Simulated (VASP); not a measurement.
# Spin susceptibility from a Zeeman field: assorted systems

LDA, Zeeman field on the spins, VASP 6.6.1. BEXT (eV): 0.005; ENCUT (eV): 600. Cutoff, mesh and other numerical settings are chosen for each system.

| System | Space group | Spin response (muB per atom per eV) | Stoner enhancement | Spin susceptibility (1e-6 emu per mole of atoms) |
|---|---|---|---|---|
| Ti | P6_3/mmc | 1.36 | 1.44 | 44 |
| TiAl | P4/mmm | 1.95 | 2.12 | 63 |
| Zn | P6_3/mmc | 0.23 | 1.12 | 7 |
| Zr | P6_3/mmc | 1.53 | 1.45 | 50 |
| Al₂Pt | Fm-3m | 0.49 | 1.22 | 16 |
| CuAu | P4/mmm | 0.34 | 1.09 | 11 |
| Tl | P6_3/mmc | 0.46 | 1.17 | 15 |

Limits: Spin-orbit coupling is left out, which matters most with heavy elements.

## Input for Zn (P6_3/mmc)

INCAR.step1:
```
PREC = Accurate ; ENCUT = 600
EDIFF = 1E-8 ; NELM = 200
ALGO = Normal ; ISMEAR = -5
SIGMA = 0.1 ; LREAL = False
LASPH = True ; LMAXMIX = 4
LORBIT = 11 ; LWAVE = False
LCHARG = True ; GGA = CA
VOSKOWN = 1 ; ISPIN = 2
MAGMOM = 2*0 ; NBANDS = 20
```

INCAR.step2, as INCAR.step1 but for:
```
- LCHARG = True
+ LCHARG = False
+ BEXT = -0.005
+ ICHARG = 11
```

INCAR.step3, as INCAR.step2 but for:
```
- BEXT = -0.005
+ BEXT = 0.005
```

INCAR.step4, as INCAR.step3 but for:
```
- BEXT = 0.005
- ICHARG = 11
+ BEXT = -0.005
+ ICHARG = 1
```

INCAR.step5, as INCAR.step4 but for:
```
- BEXT = -0.005
+ BEXT = 0.005
```

KPOINTS:
```
Automatic mesh
0
Gamma
  34 34 16
  0 0 0
```

POSCAR:
```
Zn
1.0
    2.6700000000      0.0000000000      0.0000000000
   -1.3350000000      2.3122878281      0.0000000000
    0.0000000000      0.0000000000      4.9660000000
Zn
2
Direct
    0.6666666667      0.3333333333      0.7500000000
    0.3333333333      0.6666666667      0.2500000000
```

Commands (each step's output is kept before the next begins):
```
cat potpaw_LDA.64/Zn/POTCAR > POTCAR
cp INCAR.step1 INCAR
mpirun -np 4 vasp_std > vasp.out
cp INCAR.step2 INCAR
mpirun -np 4 vasp_std > vasp.out
cp INCAR.step3 INCAR
mpirun -np 4 vasp_std > vasp.out
cp INCAR.step4 INCAR
mpirun -np 4 vasp_std > vasp.out
cp INCAR.step5 INCAR
mpirun -np 4 vasp_std > vasp.out
```

Run times: 7 timed runs behind this (inputs of 2 to 3 atoms) took 6.1 to 41 min of wall time each (median 14 min), on 4 MPI ranks of various AMD EPYC and Intel Xeon processors. The hosts were shared with other jobs, which can slow a run.
